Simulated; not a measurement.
Input and command of a plane-wave DFT calculation:

```yaml
crystal:
  lattice:
    - [4.6393552034, 0.0, 0.0]
    - [-2.3196776017, 4.0177994633, 0.0]
    - [0.0, 0.0, 26.3814752226]
  atoms:
    - { symbol: Ta, position: [0.6666666667, 0.3333333333, 0.3221957805] }
    - { symbol: Ta, position: [0.3333333333, 0.6666666667, 0.3580923484] }
    - { symbol: Ta, position: [0.0, 0.0, 0.3939889162] }
    - { symbol: Ta, position: [0.6666666667, 0.3333333333, 0.4298854841] }
    - { symbol: Ta, position: [0.3333333333, 0.6666666667, 0.461883043] }
    - { symbol: Ta, position: [0.0, 0.0, 0.5041104219] }
    - { symbol: Ta, position: [0.6666666667, 0.3333333333, 0.5351907407] }
    - { symbol: Ta, position: [0.3333333333, 0.6666666667, 0.560467266] }
    - { symbol: Ti, position: [0.3333333333, 0.6666666667, 0.6855550396], spin: 1.0 }
    - { symbol: Cl, position: [0.5092073477, 0.3358366603, 0.7140767318] }
    - { symbol: Cl, position: [0.6641633397, 1.1733706874, 0.7140767318] }
    - { symbol: Cl, position: [-0.1733706874, 0.4907926523, 0.7140767318] }
basis:
  ecutwfc: 420
kpoints:
  mp_grid: { grid: [6, 6, 1] }
hamiltonian:
  xc: pbesol
scf:
  occupations: { method: gaussian, width: 0.1 }
output:
  forces: true
  eigenvalues: true
  populations: true
  write_density: true
  write_potential: true
  elf: true
  volumetric_format: npy
magnetization:
  spin_polarized: true
relax:
  adjacent_minimum: "off"
  f_tol: 0.03
  max_steps: 70
  constraints: [{ sites: [0, 1, 2, 3] }]
efield:
  axis: 3
  dipole_correction: true
  ramp_width: 0.04
```

```bash
dft run input.yaml --threads 4 --pin off --max-ram 10240MiB --backend cpu --events-out ev --progress --plain --runs-dir out
```

Processor: Intel(R) Xeon(R) 6975P-C (Granite Rapids), 4 threads, on a host shared with other jobs.

Problem. Estimate time, memory and problem size.

Solution. About 2.7 min on 4 threads of Intel(R) Xeon(R) 6975P-C (Granite Rapids), on a shared host, peak memory 1.6 GiB. It solves 83 bands at 8 k points (the mesh reduced by symmetry) with about 9671 plane waves, in 82 SCF iterations over 10 ionic steps.
